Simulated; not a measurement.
Runs of the program on AsP. It takes space group R3m (No. 160, trigonal). Conventional cell: a = 3.685 Å, b = 3.685 Å, c = 9.979 Å, α = 90.00°, β = 90.00°, γ = 120.00°. Around As (site symmetry 3m) lie 3 P at 2.45 Å. P (site symmetry 3m) has 3 As at 2.45 Å as nearest neighbours. The cell comes from a database or a generator and needn't be the stable form of this composition.

| share of exact exchange | gap on the mesh (eV) | pressure (GPa) | largest force (eV/Å) |
| --- | --- | --- | --- |
| 0.2 | 0.42 | -2.8 | 0.46 |
| 0.3 | 0.50 | -3.9 | (a) |
| 0.1 | (b) | -1.6 | 0.35 |
| 0.05 | 0.35 | -1.0 | 0.29 |
| 0.25 | 0.46 | -3.4 | 0.52 |
| 0.15 | 0.39 | -2.2 | 0.40 |

Alike in all rows: task single point; level HSE06 form with a typed share of exact exchange; potentials or basis built-in PAW; no spin polarisation; cell as given; k mesh 5 × 5 × 5; cutoff (eV) 420; smearing fermi-dirac 0.05 eV.

Question: Estimate the missing entries.

Answer: (a) 0.57; (b) 0.37.

Caveats: odd divisions of the mesh miss points on the zone boundary, where band edges often lie, so the gap on the mesh can be too wide; the PAW data sets come from PBE, with cores solved anew for the run's functional, which leaves a small shift of forces and pressure; the thresholds are loose for stress.

A k mesh can miss the band edges, and the runs leave out spin-orbit coupling on As.

Cost: 6 timed runs behind this (inputs of 2 atoms) took 26 to 30 s of wall time each (median 27 s), on 2 threads of Arm Neoverse N1. Launch command: `dft run input.yaml --threads 2 --pin off --max-ram 5632MiB --backend cpu --events-out ev --progress --plain --runs-dir out`. The hosts were shared, and the program was a development build.
